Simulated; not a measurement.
Bi₂S₂O (P4/nmm) from a database structure, relaxed with r2SCAN+rVV10. It is tetragonal, P4/nmm (No. 129); a = 3.949 Å, c = 13.908 Å in the conventional setting, 21.68 Å³ an atom. Bi has 6 S at 2.50–3.34 Å; Bi has 4 O at 2.34 Å and 4 S at 3.10 Å; S has 5 Bi at 2.82–3.34 Å; S has 5 Bi at 2.50–3.10 Å; O has 4 Bi at 2.34 Å.

```cif
data_structure
_symmetry_space_group_name_H-M 'P4/nmm:1'
_symmetry_Int_Tables_number 129
_cell_length_a 3.9485
_cell_length_b 3.9485
_cell_length_c 13.9083
_cell_angle_alpha 90.000
_cell_angle_beta 90.000
_cell_angle_gamma 90.000
_cell_volume 216.84
loop_
_atom_site_label
_atom_site_type_symbol
_atom_site_symmetry_multiplicity
_atom_site_Wyckoff_symbol
_atom_site_fract_x
_atom_site_fract_y
_atom_site_fract_z
_atom_site_occupancy
Bi1 Bi 2 c 0.00000 0.50000 0.86696 1
Bi2 Bi 2 c 0.50000 0.00000 0.58981 1
S1 S 2 c 0.50000 0.00000 0.89293 1
S2 S 2 c 0.00000 0.50000 0.68702 1
O1 O 2 b 0.00000 0.00000 0.50000 1
```

3 runs of the program on this cell differ in the functional (and in the settings that go with it). Levels are in eV from each run's valence top; v1 is the last filled band, c1 the first empty one.

Run A, mean stress +0.1 GPa (compression positive):
```tsv
point	v2	v1	c1	c2
Γ	-1.21	-1.18	2.00	2.85
X	-0.03	-0.03	1.33	1.33
M	-1.61	-1.61	3.55	3.55
Z	-1.19	-1.19	2.12	2.97
```

Run B, mean stress +1.1 GPa (compression positive):
```tsv
point	v2	v1	c1	c2
Γ	-0.98	-0.98	1.71	2.55
X	-0.04	-0.04	1.14	1.14
M	-1.40	-1.40	3.26	3.26
Z	-0.96	-0.96	1.81	2.65
```

Run C, mean stress +0.4 GPa (compression positive):
```tsv
point	v2	v1	c1	c2
Γ	-1.14	-1.14	2.12	2.99
X	-0.04	-0.04	1.50	1.50
M	-1.54	-1.54	3.70	3.70
Z	-1.12	-1.12	2.23	3.09
```

Question: Match the runs to r2SCAN, r2SCANh, HSE06.

Answer: A is HSE06, B is r2SCAN, C is r2SCANh. In order of the gap: r2SCAN 1.10, HSE06 1.30, r2SCANh 1.47 eV.

Spin-unpolarised throughout; all numbers are computed.

Spin-orbit coupling is left out; in compounds of Pb, Bi, Tl or Hg it can lower a gap by up to about 1 eV, split its edges or invert the bands.

The program warns that its thresholds are loose for a hybrid's stress.

The meshes of the hybrids are coarse, so their gaps aren't converged to the digits shown.

Run times: 6 timed runs behind this (inputs of 10 atoms) needed 11 s to 4 min of wall time each (median 63 s), on 4 threads of Arm Neoverse V1. For example: r2SCAN single point, 12 s; r2SCAN+rVV10 relaxation, 99 s; HSE06 single point, 3.3 min; r2SCANh single point, 4 min. Launch command: `dft run input.yaml --threads 4 --pin off --max-ram 7372MiB --backend cpu --events-out ev --progress --plain --runs-dir out`. Each time covers all that its run computed. The hosts were shared with other jobs. The program was a development build.
